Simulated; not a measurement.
SnS2 under changes of volume

One of the cells (24.064 Å³/atom); the others are scaled copies at fixed shape and fractional positions:

```
Sn S
1.0
     3.67585    0.00000    0.00000
    -1.83792    3.18338    0.00000
     0.00000    0.00000   12.33895
Sn S
2 4
Direct
  0.66667 0.33333 0.12501
  0.33333 0.66667 0.62501
  0.00000 0.00000 0.50659
  0.00000 0.00000 0.00659
  0.33333 0.66667 0.24340
  0.66667 0.33333 0.74340
```

Measurements of this composition are mostly on another form, of space group No. 164.

* Program: an electronic-structure code
* Functional: PBEsol
* Potentials or basis: all-electron LAPW, scalar-relativistic
* Cutoff: 216 eV (chosen from the basis error)
* Basis error allowed: 0.002 eV/atom
* k mesh: 8 × 8 × 3
* Occupations: fermi-dirac, width 0.05 eV
* Spin: no spin polarisation

```csv
volume (Å³/atom),energy over the lowest point (meV/atom),pressure (GPa),gap on the mesh (eV),largest force (eV/Å)
22.620,?,?,?,?
23.102,6.04,2.7,1.40,0.468
23.583,0.54,1.0,1.36,0.248
24.064,0.00,-0.6,1.32,0.045
24.546,3.85,-2.0,1.29,0.143
25.027,11.60,-3.2,1.25,0.314
25.508,22.85,-4.3,1.21,0.472
```

Problem. What does the run at 22.620 Å³/atom give?

Solution. Energy over the lowest point 17.08 meV/atom; pressure 4.7 GPa; gap on the mesh 1.44 eV; largest force 0.709 eV/Å.

Worked out: A Birch-Murnaghan fit of order 3 (a polynomial in V^(-2/3)) to the other rows has its minimum at 23.88 Å³/atom with B0 = V·E''(V) = 76 GPa and B' = 4.8 at fixed shape and positions, which overstates the stiffness. It gives 17.11 meV/atom at 22.620 Å³/atom, against the run's 17.08, and -dE/dV = 4.7 GPa, against 4.7. A straight line through the other rows of the gap, of slope -1.89 eV per unit of ln V, extrapolates to 1.44 eV, against the run's 1.44.

Energies are extrapolated to zero smearing.

Caveats: spin-orbit coupling is left out, which moves the levels of the heavy elements; an odd mesh through Γ misses points on the zone boundary, where band edges often lie; this functional lacks dispersion, which binds the layers, so the pressure and a relaxed spacing across them are unreliable.

Run times: 7 timed runs behind this (PBEsol single point; inputs of 6 atoms) took 6.9 to 7.5 s of wall time each (median 7.2 s), on 4 threads of Intel Xeon 6975P-C (Granite Rapids). Launch command: `dft run input.yaml --threads 4 --pin off --max-ram 12288MiB --backend cpu --events-out ev --progress --plain --runs-dir out`. The hosts were shared with other jobs. The program was a development build.
